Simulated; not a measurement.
**Nb3In: the effect of functional**

Crystal: Nb3In.

```xyz
4
Lattice="1.7376 -2.3251 0.0000 1.7376 2.3251 0.0000 0.0000 0.0000 9.4529" Properties=species:S:1:pos:R:3 pbc="T T T"
In    0.0000    0.0000    0.0000
Nb    1.7376    0.0000    2.4264
Nb    0.0000    0.0000    4.7264
Nb    1.7376    0.0000    7.0265
```

The cell comes from a database or a generator and needn't be the stable form of this composition.

Alike in all runs:

* Program: an electronic-structure code
* Task: band structure
* Potentials or basis: all-electron LAPW, scalar-relativistic
* Basis error allowed: 0.002 eV/atom
* k mesh: 10 × 10 × 3
* Occupations: fermi-dirac, width 0.05 eV
* Spin: no spin polarisation

```csv
functional,cutoff,pressure (GPa),largest force (eV/Å)
PBEsol,219 eV (chosen from the basis error),-5.7,0.21
LDA,220 eV (chosen from the basis error),?,?
r2SCAN,219 eV (chosen from the basis error),-1.6,0.09
```

Q: What does the run with functional LDA give?

A: Pressure -9.2 GPa; largest force 0.23 eV/Å.

Wall time of the runs with 4 atoms in the input: r2SCAN band structure, 68 s; LDA band structure, 79 s; PBEsol band structure, 95 s. They ran on 2 threads of AMD EPYC 7R43 (Zen 3). The times give a sense of scale, and aren't a controlled comparison. The hosts were shared, so the times are rough. The program was a development build.
